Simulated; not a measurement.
**How long does this run take?**

```yaml
crystal:
  lattice:
    - [0.0, 5.2502011334, 5.2502011334]
    - [5.2502011334, 0.0, 5.2502011334]
    - [5.2502011334, 5.2502011334, 0.0]
  atoms:
    - { symbol: Sc, position: [0.125, 0.625, 0.625] }
    - { symbol: Sc, position: [0.625, 0.125, 0.625] }
    - { symbol: Sc, position: [0.625, 0.625, 0.125] }
    - { symbol: Sc, position: [0.625, 0.625, 0.625] }
    - { symbol: Zn, position: [0.25, 0.25, 0.25] }
    - { symbol: Zn, position: [0.0, 0.0, 0.0] }
    - { symbol: S, position: [0.86183253, 0.3793891567, 0.3793891567] }
    - { symbol: S, position: [0.3793891567, 0.86183253, 0.3793891567] }
    - { symbol: S, position: [0.3793891567, 0.3793891567, 0.86183253] }
    - { symbol: S, position: [0.3793891567, 0.3793891567, 0.3793891567] }
    - { symbol: S, position: [0.38816747, 0.8706108433, 0.8706108433] }
    - { symbol: S, position: [0.8706108433, 0.38816747, 0.8706108433] }
    - { symbol: S, position: [0.8706108433, 0.8706108433, 0.38816747] }
    - { symbol: S, position: [0.8706108433, 0.8706108433, 0.8706108433] }
kpoints:
  mp_grid: { grid: [5, 5, 5] }
scf:
  occupations: { method: fermi_dirac, width: 0.02 }
hamiltonian:
  xc: pbesol
  pseudopotentials: { kind: paw }
output:
  forces: true
  stress: true
  populations: true
  efg:
    quadrupole_moments_barn: { Sc: -0.22, Zn: 0.122, S: -0.0694 }
    contact_densities: true
```

```sh
dft run input.yaml --threads 1 --pin off --max-ram 2560MiB --backend cpu --events-out ev --progress --plain --runs-dir out
```

It runs on 1 thread of Intel Xeon 6975P-C (Granite Rapids) (x86_64; 48 cores open to the job, memory cap 2.5 GiB, no GPU), a shared host with a load of 0.3 a core.

Task: How much time and memory should be set aside?

Result: About 11 s of wall time (11 s of CPU time) and 0.7 GiB. The run holds 116 valence electrons in 72 bands, about 5673 plane waves a k-point and 10 irreducible k-points, and took 8 SCF iterations. Times on a shared host vary by tens of per cent.
